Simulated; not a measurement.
## InGaAs2: vacancy migration on the As sublattice

Theory: DFT PBEsol, scalar-relativistic, plane waves, PAW. Cutoff 420 eV, Γ-centred 4×4×4 k-points, Gaussian smearing of 0.1 eV. No spin polarisation.

The perfect supercell:

```yaml
crystal:
  lattice:
    - [0.00000, 8.28823, 0.00000]
    - [-8.28823, 0.00000, 0.00000]
    - [4.14412, -4.14412, 5.90400]
  atoms:
    - { symbol: In, position: [0.25000, 0.25000, 0.50000] }
    - { symbol: In, position: [0.75000, 0.25000, 0.50000] }
    - { symbol: In, position: [0.25000, 0.75000, 0.50000] }
    - { symbol: In, position: [0.75000, 0.75000, 0.50000] }
    - { symbol: Ga, position: [0.75000, 0.75000, 0.00000] }
    - { symbol: Ga, position: [0.25000, 0.75000, 0.00000] }
    - { symbol: Ga, position: [0.75000, 0.25000, 0.00000] }
    - { symbol: Ga, position: [0.25000, 0.25000, 0.00000] }
    - { symbol: As, position: [0.38485, 0.63485, 0.76971] }
    - { symbol: As, position: [0.88485, 0.63485, 0.76971] }
    - { symbol: As, position: [0.38485, 0.13485, 0.76971] }
    - { symbol: As, position: [0.88485, 0.13485, 0.76971] }
    - { symbol: As, position: [0.36515, 0.61515, 0.23029] }
    - { symbol: As, position: [0.86515, 0.61515, 0.23029] }
    - { symbol: As, position: [0.36515, 0.11515, 0.23029] }
    - { symbol: As, position: [0.86515, 0.11515, 0.23029] }
```

Atom 9 (As) is removed, leaving a vacancy without charge, and atom 13 jumps 4.00 Å into it. The vacancy and the half-way point are each relaxed at fixed cell, keeping their symmetry. The supercell is small, and one in 8 of its As atoms is missing. The vacancy cell reads metallic on the mesh, and any unpaired electron is treated without spin.

**Question.** How high does the half-way point lie?

**Answer.** 1.25 eV above the relaxed vacancy, with the jumping atom 0.44 Å off the straight line. This is the barrier if that point is a first-order saddle, which wasn't checked.

Cost: 2 runs of about 51 core-minutes in all, on Arm Neoverse V1 (shared hosts).